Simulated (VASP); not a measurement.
A run of VASP 6.6.1 is set up as follows.

Contents of INCAR:

```
SYSTEM = LaAs
PREC     = Accurate       ! precision mode
ENCUT    = 520            ! plane-wave cutoff, eV
EDIFF    = 1E-7           ! SCF threshold, eV
ISMEAR   = 0              ! smearing method
SIGMA    = 0.05           ! smearing width, eV
LREAL    = .FALSE.        ! projectors in reciprocal space
LASPH    = .TRUE.         ! aspherical terms in the spheres
NELM     = 60             ! most SCF steps
ALGO     = Fast           ! electronic algorithm
ISIF     = 2              ! what is computed and relaxed
LWAVE    = .FALSE.        ! write WAVECAR
LCHARG   = .FALSE.        ! write CHGCAR
GGA      = PE             ! functional
```

The input KPOINTS:

```
Automatic mesh
0
G
  8 8 8
  0 0 0
```

Contents of POSCAR:

```
LaAs
4.3494
    0.000000000000      0.707109026532      0.707109026532
    0.707109026532      0.000000000000      0.707109026532
    0.707109026532      0.707109026532      0.000000000000
La As
1 1
Direct
    0.5000000000      0.5000000000      0.5000000000
    0.0000000000      0.0000000000      0.0000000000
```

Potentials or basis: VASP PAW PBE potentials, release 54 (La, As).

Launch:

```bash
$ cat potpaw_PBE.54/La/POTCAR potpaw_PBE.54/As/POTCAR > POTCAR
$ mpirun -np 1 vasp_std > vasp.out
```

Question: What does it give for the pressure?

Answer: 1.4 GPa.

Question: Predict the band gap on the k mesh.

Answer: None (metal or under the smearing width).

Spin-orbit coupling is left out, which matters for the levels of La.

Timing: the PBE single point behind this (2 atoms in its input) took 36 s of wall time on one MPI rank of AMD EPYC 9R45 (Zen 5). The host was shared, so the time is rough.
